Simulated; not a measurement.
**Does this entry for Li2CrO4 lie near equilibrium?**

The cell is a COD entry, atoms as given.

```cif
data_Li2CrO4
_symmetry_space_group_name_H-M 'R-3:H'
_symmetry_Int_Tables_number 148
_cell_length_a 14.0050
_cell_length_b 14.0050
_cell_length_c 9.4050
_cell_angle_alpha 90.000
_cell_angle_beta 90.000
_cell_angle_gamma 120.000
loop_
_atom_site_label
_atom_site_type_symbol
_atom_site_symmetry_multiplicity
_atom_site_Wyckoff_symbol
_atom_site_fract_x
_atom_site_fract_y
_atom_site_fract_z
Li1 Li 18 f 0.7914 0.9816 0.5863
Li7 Li 18 f 0.1208 0.6468 0.5855
Cr Cr 18 f 0.7896 0.9831 0.2535
O19 O 18 f 0.4573 0.2511 0.4405
O25 O 18 f 0.7960 0.9243 0.3970
O31 O 18 f 0.8951 0.1129 0.2479
O37 O 18 f 0.3424 0.3276 0.5856
```

One atom of each set is listed; the run and its k-mesh use a cell of 42 atoms with edges of 8.67, 8.67, 8.67 Å.

The numbers come from a DFT calculation (PBE, plane waves and PAW, scalar-relativistic, 420 eV cutoff, Γ-centred 3×3×3 k-points, Fermi–Dirac smearing 0.02 eV).

Problem. Do the atoms and the cell lie near the calculated equilibrium?

Solution. No. The largest force is 3.2 eV/Å, on atom 15 (Cr: 4 O at 1.61–1.68 Å), and the pressure is 1.3 GPa. Such values can come from imprecise or misplaced coordinates, missing atoms or a wrong setting of the space group; the run alone doesn't tell which, and gradients calculated on this entry can't be taken for those of the compound at ambient conditions.

Cost: the run behind this (42 atoms in its input) needed 77 s of wall time on one thread of Arm Neoverse V2. The command was `dft run input.yaml --threads 1 --pin off --max-ram 3072MiB --backend cpu --events-out ev --progress --plain --runs-dir out`. The host was shared with other jobs. The program was a development build.
